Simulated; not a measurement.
# LaC2 (I4/mmm): a series of runs, part 2 of 2

## Step 3: Relaxation of cell and atoms, RPBE+D4

input.yaml

```yaml
crystal:
  lattice:
    - [-1.967, 1.967, 3.286]
    - [1.967, -1.967, 3.286]
    - [1.967, 1.967, -3.286]
  atoms:
    - { symbol: La, position: [0.0, 0.0, 0.0] }
    - { symbol: C, position: [0.597, 0.597, 0.0] }
    - { symbol: C, position: [0.403, 0.403, 0.0] }
hamiltonian:
  xc: rpbe
  pseudopotentials: { kind: paw }
  dispersion: d4
kpoints:
  mp_grid: { grid: [10, 10, 10] }
scf:
  occupations: { method: fermi_dirac, width: 0.05 }
output:
  forces: true
  stress: true
relax:
  f_tol: 0.01
  max_steps: 40
  cell: { stress_tol: 0.05 }
```

Potentials or basis: built-in PAW.

Started as:

```console
$ dft run input.yaml --threads 2 --pin off --max-ram 5632MiB --backend cpu --events-out ev --progress --plain --runs-dir out
```

Standard output:

```text
Warning: RAYON_NUM_THREADS=2 ignored (pool sized by the plan → 2); use --threads N
Engine: dft, x86_64-unknown-linux-gnu
Pseudopotentials: kind: paw
Pseudopotential: La, paw, valence charge 11, recommended cutoff 420 eV (normal), La.paw
Pseudopotential: C, paw, valence charge 4, recommended cutoff 420 eV (normal), C.paw
Functional definition: RPBE
  parameter kappa = 0.804
  parameter beta = 0.06672455060314922
  exchange = rpbe_x(kappa = kappa, mu = beta*pi^2/3)
  correlation = pbe_c(beta = beta)
Crystal: 3 atoms, lattice volume = 50.855 Å³
Basis set: ecut = 420 eV, 1007 PW (Γ), exchange–correlation on 60×60×60 points (8 copies of the dense FFT grid, shifted against one another)
Bands: 14, of which v1, the nominal top of the filled ones, is band 10 counted from 1 (9 counted from 0)
Symmetry: 16 space group operations
Space group: I4/mmm (ITA 139), of the structure as read, at distance tolerance 3.7e-5 Å
k-points: 102 of 1000
Non-local potential: La, projectors of the file, l = 0: 3, l = 1: 2, l = 2: 2, l = 3: 3
Non-local potential: C, projectors of the file, l = 0: 2, l = 1: 2, l = 2: 1
PAW form: soft (Blöchl's): semilocal exchange-correlation on the pseudo side does not see the compensation charge
PAW frozen core: La, regenerated for the run's functional, and the local potential with it (the file was generated under x = pbe(κ = 0.804, μ = 0.2195149727645171), c = pbe(β = 0.06672455060314922))
PAW frozen core: C, regenerated for the run's functional, and the local potential with it (the file was generated under x = pbe(κ = 0.804, μ = 0.2195149727645171), c = pbe(β = 0.06672455060314922))
PAW one-centre angular grid: La, 590 points (default); XC on 64 Gauss nodes
PAW one-centre angular grid: C, 110 points (default); XC on 64 Gauss nodes
Initial density: superposition of atomic densities (neutral atoms: chi_scale 0, normalization atom), corrected by the library's trained network
Initial wavefunctions: pseudopotential atomic-orbital guess
Functional: x = rpbe, c = pbe(β = 0.06672455060314922)
SCF iter   1: F=—  HF=-6766.035507 eV  |F-HF|=—  |Δ(HF+E_count)|=         —  Δρ=3.26e-3  dr2=7.53e-3  ethr=1.77e-3  ⟨swp⟩=4.3  Hψ=6762  notcnv=0
preconditioner: auto → Kerker (q_TF=auto, 2.315 Å⁻¹)  [metal: Δε(μ)=0.028 eV  Ē_g=11.415 eV  σ=0.050 eV  W_gap=0.14  n_scr=14 (ndim 8)  ℏωp=21.5 eV  f_vac=0.000  D(μ)=1.25/eV (n_scr^D=10)]
SCF iter   2: F=—  HF=-6766.036734 eV  |F-HF|=—  |Δ(HF+E_count)|=   1.23e-3  Δρ=1.84e-3  dr2=1.88e-3  ethr=3.96e-5  ⟨swp⟩=2.7  Hψ=3419  notcnv=0
SCF iter   3: F=—  HF=-6766.037756 eV  |F-HF|=—  |Δ(HF+E_count)|=   1.02e-3  Δρ=4.92e-4  dr2=1.23e-4  ethr=9.87e-6  ⟨swp⟩=2.0  Hψ=2051  notcnv=0
SCF iter   4: F=—  HF=-6766.037796 eV  |F-HF|=—  |Δ(HF+E_count)|=   4.00e-5  Δρ=8.84e-5  dr2=4.42e-6  ethr=6.45e-7  ⟨swp⟩=2.5  Hψ=2313  notcnv=0
SCF iter   5: F=—  HF=-6766.037797 eV  |F-HF|=—  |Δ(HF+E_count)|=   1.39e-7  Δρ=2.43e-5  dr2=4.15e-7  ethr=2.33e-8  ⟨swp⟩=2.3  Hψ=2202  notcnv=0
SCF iter   6: F=-6766.037797 eV  HF=-6766.037797 eV  |F-HF|=2.22e-8  |Δ(HF+E_count)|=   2.32e-7  Δρ=7.30e-6  dr2=3.93e-8  ethr=5.26e-10  ⟨swp⟩=5.0  Hψ=5235  notcnv=0
SCF 1 converged in 6 iterations: F = -6766.037797 eV  dr2 = 3.93e-8
relax step   1: F+E_penalty+E_count = -6766.03779684 eV  Δ(F+E_penalty+E_count) = +0.000e0 eV  max|allowed force component| = 1.608e0 eV/Å  Δτ_max = 0.0000 Å  P = +0.605 GPa  Ω = 50.855 Å³  (6 SCF iters, dr2 threshold 1.00e-7 eV, accepted)
Crystal: 3 atoms, lattice volume = 48.340 Å³
Basis set: ecut = 420 eV, 951 PW (Γ), exchange–correlation on 60×60×60 points (8 copies of the dense FFT grid, shifted against one another)
Initial density: handed on by an earlier stage of this run
Initial wavefunctions: those handed on with the density
iter 1 solved again at ethr=3.28e-5 eV; its pass at ethr=3.10e-3 eV (dr2=6.23e-3 eV) is discarded
SCF iter   1: F=—  HF=-6766.035521 eV  |F-HF|=—  |Δ(HF+E_count)|=         —  Δρ=4.30e-3  dr2=6.28e-3  ethr=3.28e-5  ⟨swp⟩=1.4  Hψ=13033  notcnv=0
preconditioner: auto → Kerker (q_TF=auto, 2.335 Å⁻¹)  [metal: Δε(μ)=0.074 eV  Ē_g=11.451 eV  σ=0.050 eV  W_gap=0.33  n_scr=14 (ndim 8)  ℏωp=22.0 eV  f_vac=0.000  D(μ)=1.18/eV (n_scr^D=10)]
[... 21 lines left out ...]
Crystal: 3 atoms, lattice volume = 50.188 Å³
iter 1 solved again at ethr=2.76e-7 eV; its pass at ethr=3.10e-3 eV (dr2=5.24e-5 eV) is discarded
SCF iter   1: F=—  HF=-6766.061060 eV  |F-HF|=—  |Δ(HF+E_count)|=         —  Δρ=3.15e-4  dr2=5.57e-5  ethr=2.76e-7  ⟨swp⟩=2.0  Hψ=11191  notcnv=0
preconditioner: auto → Kerker (q_TF=auto, 2.321 Å⁻¹)  [metal: Δε(μ)=0.012 eV  Ē_g=11.347 eV  σ=0.050 eV  W_gap=0.06  n_scr=14 (ndim 8)  ℏωp=21.6 eV  f_vac=0.000  D(μ)=1.21/eV (n_scr^D=10)]
SCF iter   2: F=—  HF=-6766.061042 eV  |F-HF|=—  |Δ(HF+E_count)|=   1.75e-5  Δρ=1.35e-4  dr2=8.53e-6  ethr=2.76e-7  ⟨swp⟩=2.0  Hψ=1809  notcnv=0
SCF iter   3: F=-6766.061039 eV  HF=-6766.061039 eV  |F-HF|=1.26e-7  |Δ(HF+E_count)|=   2.92e-6  Δρ=2.07e-5  dr2=2.17e-7  ethr=1.58e-9  ⟨swp⟩=3.9  Hψ=5981  notcnv=0
SCF 4 converged in 3 iterations: F = -6766.061039 eV  dr2 = 2.17e-7
relax step   4: F+E_penalty+E_count = -6766.06103901 eV  Δ(F+E_penalty+E_count) = -7.198e-5 eV  max|allowed force component| = 8.960e-3 eV/Å  Δτ_max = 0.0008 Å  P = +0.015 GPa  Ω = 50.188 Å³  energy of the carried Pulay correction = +7.190e-4 eV  (3 SCF iters, dr2 threshold 3.00e-7 eV, accepted)
Initial wavefunctions: pseudopotential atomic-orbital guess (no wavefunctions were taken with the density)
iter 1 solved again at ethr=1.67e-7 eV; its pass at ethr=3.10e-3 eV (dr2=3.18e-5 eV) is discarded
SCF iter   1: F=—  HF=-6766.060400 eV  |F-HF|=—  |Δ(HF+E_count)|=         —  Δρ=4.50e-5  dr2=3.61e-7  ethr=1.67e-7  ⟨swp⟩=4.1  Hψ=11480  notcnv=0
preconditioner: auto → Kerker (q_TF=auto, 2.321 Å⁻¹)  [metal: Δε(μ)=0.012 eV  Ē_g=11.350 eV  σ=0.050 eV  W_gap=0.06  n_scr=14 (ndim 8)  ℏωp=21.6 eV  f_vac=0.000  D(μ)=1.21/eV (n_scr^D=10)]
SCF iter   2: F=—  HF=-6766.060397 eV  |F-HF|=—  |Δ(HF+E_count)|=   2.86e-6  Δρ=2.42e-5  dr2=1.11e-7  ethr=1.90e-9  ⟨swp⟩=2.5  Hψ=2164  notcnv=0
SCF iter   3: F=—  HF=-6766.060397 eV  |F-HF|=—  |Δ(HF+E_count)|=   1.25e-7  Δρ=2.64e-6  dr2=4.89e-9  ethr=5.84e-10  ⟨swp⟩=2.0  Hψ=1995  notcnv=0
SCF iter   4: F=—  HF=-6766.060397 eV  |F-HF|=—  |Δ(HF+E_count)|=  1.64e-11  Δρ=9.22e-7  dr2=6.02e-10  ethr=2.57e-11  ⟨swp⟩=2.6  Hψ=2290  notcnv=0
SCF iter   5: F=-6766.060397 eV  HF=-6766.060397 eV  |F-HF|=2.18e-11  |Δ(HF+E_count)|=  1.86e-10  Δρ=2.12e-7  dr2=2.17e-11  ethr=1.00e-12  ⟨swp⟩=5.0  Hψ=7713  notcnv=0
SCF 5 converged in 5 iterations: F = -6766.060397 eV  dr2 = 2.17e-11
relax step   5: F+E_penalty+E_count = -6766.06039710 eV  Δ(F+E_penalty+E_count) = +6.419e-4 eV  max|allowed force component| = 8.640e-3 eV/Å  Δτ_max = 0.0000 Å  P = -0.009 GPa  Ω = 50.188 Å³  stress off target by 1.37e-2 GPa  SCF on the basis re-selected at this cell (its energy is not comparable with the rows above)  (5 SCF iters)
basis re-selected at this cell: Δ(F+E_penalty+E_count) = +6.419e-4 eV, ΔP = -0.025 GPa vs the last step (what re-selecting the basis moved, of the pressure what is left beyond the Pulay correction that the steps carried, after the strain that the cell walked since its last selection, with what the two solves' SCF thresholds leave and, on support functions, any second-order correction that the steps lacked; it is no measure of the basis error at this ecutwfc). This SCF's stress stands 1.37e-2 GPa from its target on what of the cell is left free (relax.cell.stress_tol is 5.00e-2 GPa) and its largest allowed force component is 8.64e-3 eV/Å (relax.f_tol is 1.00e-2 eV/Å): within both
SCF converged after 5 iterations
Free energy (F): -6766.060397 eV
Harris-Foulkes:  -6766.060397 eV  (|F-HF|=2.18e-11)
Internal energy: -6766.050760 eV  (E = F + TS)
E sigma→0 (E₀):  -6766.055578 eV
Entropy (-TS):   -0.009637 eV (-3.212 meV/atom)
Fermi energy:    10.730548 eV
--- Per-component energies (eV) ---
  E_band       = -22.346073
  E_kinetic    = 366.170813
  E_local      = -501.533834  (includes V_loc(G=0)·N_el)
  E_nonlocal   = 149.948822
  E_hartree    = 151.823443
  E_xc         = -235.283625
  E_vxc        = -265.600214  (∫ρ·V_xc dr)
  E_paw        = -5626.178976  (= ΣΔE_a)
  E_vpaw       = -74.978581  (= ΣTr[D̂ρ^β])
  E_aug_tail   = 0.000011  (compensation charges beyond the density's cutoff)
  E_ewald      = -1069.588020
  E_disp       = -1.323596  (pairwise vdW)
  E_core_change = -0.085798  (= ΣΔE_core)
  E_smearing   = -0.009637  (= −TS)
  E_closure    = 0.000000  (closes the sum)
  Σ components = -6766.060397   (vs F -6766.060397, Δ=0.00e0)
--- Forces (eV/Å), atoms counted from 1 ---
  atom   1  La     0.00000000     0.00000000     0.00000000
  atom   2  C      0.00000000    -0.00000000     0.00863995
  atom   3  C      0.00000000     0.00000000    -0.00863995
  max |Σ_I F_I| component: 1.39e-17 eV/Å
--- Stress (GPa, compression-positive) ---
       -0.013703      -0.000000       0.000000
       -0.000000      -0.013703       0.000000
        0.000000       0.000000      -0.000354
  P = ⅓ Tr σ = -0.0093 GPa (-0.093 kbar)
--- Relaxed structure (4 steps of the walk, 3 accepted, 1 SCFs on fresh bases) ---
  F+E_penalty+E_count = -6766.06039710 eV   max|allowed force component| = 8.640e-3 eV/Å   (the final SCF, on the basis selected at the relaxed cell)
  cell:  # Å, volume = 50.1877 Å³
    - [-1.958564951658886, 1.958564951658886, 3.2708580037434483]
    - [1.958564951658886, -1.958564951658886, 3.2708580037434483]
    - [1.958564951658886, 1.958564951658886, -3.2708580037434483]
  atoms:
    - { symbol: La, position: [2.6395670663067665e-19, 2.6395670663067665e-19, 1.3768881465656075e-35] }
    - { symbol: C, position: [0.5993049921366189, 0.5993049921366189, -1.167584499725174e-36] }
    - { symbol: C, position: [0.400695007863381, 0.400695007863381, -3.0621536113572154e-36] }
```

It took 10 s on 2 threads of Intel Xeon Platinum 8488C (Sapphire Rapids), shared host; peak memory 0.46 GiB.

Results:

```yaml
Free_energy: -6766.0604 eV
Relaxed_volume: 16.73 Å³/atom
Relaxed_cell: a = 4.286 Å, b = 4.286 Å, c = 4.286 Å, α = 125.62°, β = 125.62°, γ = 80.52°
Space_group_after_relaxing_to_0.05_Å: I4/mmm (No. 139)
Energy_gained_by_relaxing: 7.5 meV/atom
Ionic_steps: 4
Pressure_after_relaxing: 0.0 GPa
Largest_force_after_relaxing: 0.009 eV/Å
```

Forces in eV/Å, atoms in the order of the input:
```
La   0.000  0.000  0.000
C    0.000  0.000  0.009
C    0.000  0.000 -0.009
```

The path:
```tsv
step	energy change (eV)	largest force (eV/Å)	volume (Å³)
1	0.0000	1.6081	50.86
2	-0.0232	0.0965	50.18
3	-0.0232	0.0090	50.19
4	-0.0226	0.0086	50.19
```

Final structure:
```cif
data_structure
_symmetry_space_group_name_H-M 'P 1'
_symmetry_Int_Tables_number 1
_cell_length_a 4.2861
_cell_length_b 4.2861
_cell_length_c 4.2861
_cell_angle_alpha 125.618
_cell_angle_beta 125.618
_cell_angle_gamma 80.517
_cell_volume 50.19
loop_
_atom_site_label
_atom_site_type_symbol
_atom_site_fract_x
_atom_site_fract_y
_atom_site_fract_z
_atom_site_occupancy
La1 La 0.00000 0.00000 0.00000 1
C1 C 0.59930 0.59930 0.00000 1
C2 C 0.40070 0.40070 0.00000 1
```

Caveat: the plane-wave basis is chosen anew once the cell has moved, so the energies of steps on either side of that aren't comparable; the PAW data sets come from PBE, with cores solved anew for the run's functional, which leaves a small shift of forces and pressure. The run has no spin-orbit coupling, so splittings on La are missing.
